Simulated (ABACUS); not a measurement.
TiAu in ABACUS: the effect of functional

Crystal: TiAu.

```
CELL_PARAMETERS angstrom
2.96643 0.00000 0.00000
-1.48322 2.56901 0.00000
0.00000 0.00000 4.52345
ATOMIC_POSITIONS crystal
Au 0.33333 0.66667 0.50000
Ti 0.00000 0.00000 0.00000
```

Measurements of this composition are mostly on another form, of space group No. 51.

The cell isn't the ideal one: volume scaled by 0.98.

Alike in all runs:

| Property | Result |
| --- | --- |
| Program | ABACUS 3.10.1 |
| Task | equation of state |
| Potentials or basis | SG15 ONCV 1.2 PBE |
| Cutoff | 1143 eV |
| Density cutoff | 4572 eV |
| Basis | plane waves |
| k mesh | 7 × 7 × 4 |
| Occupations | fermi-dirac, width 0.05 eV |
| Spin | no spin polarisation |

One run gave: pressure -4.4 GPa. Which functional did it use?
A. TPSS
B. LDA
C. r2SCAN
D. PBEsol

D.

```tsv
functional	pressure (GPa)
LDA	-8.6
PBEsol	-4.4
r2SCAN	-1.4
TPSS	-1.7
```

Caveats: the potentials were made for another functional, which shifts forces and pressure.

Wall time of the runs with 2 atoms in the input: PBEsol equation of state, 7.5 s; LDA equation of state, 7.6 s; TPSS equation of state, 26 s; r2SCAN equation of state, 27 s. They ran on 4 MPI ranks of Intel Xeon Platinum 8488C (Sapphire Rapids). This isn't a like-for-like benchmark. The hosts were shared, so the times are rough.
